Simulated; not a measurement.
**TiPd: response to a stretch of c alone**

The task here is to estimate one member of a computed series from the others.

Program: an electronic-structure code. Level of theory: DFT r2SCAN, scalar-relativistic, plane waves, PAW. These are calculated values, not measurements.

2 further runs of the same task are left out: 2 set aside as unsound or not needed.

## The structure to begin with

It takes space group Pm-3m (No. 221, cubic). Conventional cell: a = 3.155 Å, b = 3.155 Å, c = 3.155 Å, α = 90.00°, β = 90.00°, γ = 90.00°. Ti (site symmetry m-3m) is surrounded by 8 Pd at 2.73 Å. Pd (site symmetry m-3m) is surrounded by 8 Ti at 2.73 Å.

Structure file:

```
Ti Pd
1.0
     3.15539    0.00000    0.00000
     0.00000    3.15539    0.00000
     0.00000    0.00000    3.15539
Ti Pd
1 1
Direct
  0.50000 0.50000 0.50000
  0.00000 0.00000 0.00000
```

It is the result of an earlier relaxation at this level (volume 15.71 Å³/atom; gap on the mesh: none (metal)).

The unstrained cell was computed beforehand with the same settings: E(σ→0) = -9491.0427 eV for 2 atoms, gap none (metal).

Set-up of the first run:

input.yaml

```yaml
crystal:
  lattice:
    - [3.155390469, 0.0, 0.0]
    - [0.0, 3.155390469, 0.0]
    - [0.0, 0.0, 3.1080596119]
  atoms:
    - { symbol: Ti, position: [0.5, 0.5, 0.5] }
    - { symbol: Pd, position: [0.0, 0.0, 0.0] }
basis:
  ecutwfc: 500
kpoints:
  mp_grid: { grid: [16, 16, 16] }
hamiltonian:
  xc: r2scan
scf:
  occupations: { method: gaussian, width: 0.1 }
output:
  forces: true
  stress: true
  eigenvalues: true
```

Command:

```console
$ dft run input.yaml --threads 1 --pin off --max-ram 2560MiB --backend cpu --events-out ev --progress --plain --runs-dir out
```

Steps of the session up to this table: Strain -1.5 %; At +1.5 %; Strain -3.0 %; The cell strained by +3.0 %; At -4.5 %; The cell strained by +4.5 %.

One table of the session follows, with a row left open; its other results are not shown here.

Lengths are those of the vectors of the cell that was run; stresses in GPa:

| strain (%) | ΔE (meV/atom) | c (Å) |
| --- | --- | --- |
| -4.5 | 13.4 | 3.013 |
| -3.0 | 5.8 | 3.061 |
| -1.5 | 1.5 | 3.108 |
| +0.0 | 0.0 | 3.155 |
| +1.5 | ? | ? |
| +3.0 | 6.8 | 3.250 |
| +4.5 | 14.9 | 3.297 |

Q: Estimate the row for strain (%) = +1.5 from the others.

Worked estimate for «ΔE (meV/atom)». A straight line through the neighbours (0.0, 0.0) and (3.0, 6.8) gives 0.0 + (6.8 − 0.0) × (1.5 − 0.0) / (3.0 − 0.0) = 3.4; a parabola fitted to 4 rows on both sides gives 1.8.

As computed: ΔE (meV/atom): 1.6; c (Å): 3.203. In «ΔE (meV/atom)» the line misses by +1.8 and the parabola by +0.2.

ΔE is over the unstrained cell. Stress in GPa, positive in compression, on the Cartesian axes of the input. 

Wall times with 2 atoms in the input: r2SCAN single point (7 runs), 11 to 37 s each on one thread of Arm Neoverse V1; r2SCAN cell relaxation, 37 s on one thread of Arm Neoverse V2. Each time covers all that its run computed. The hosts were shared, so the times are rough. The program was a development build.
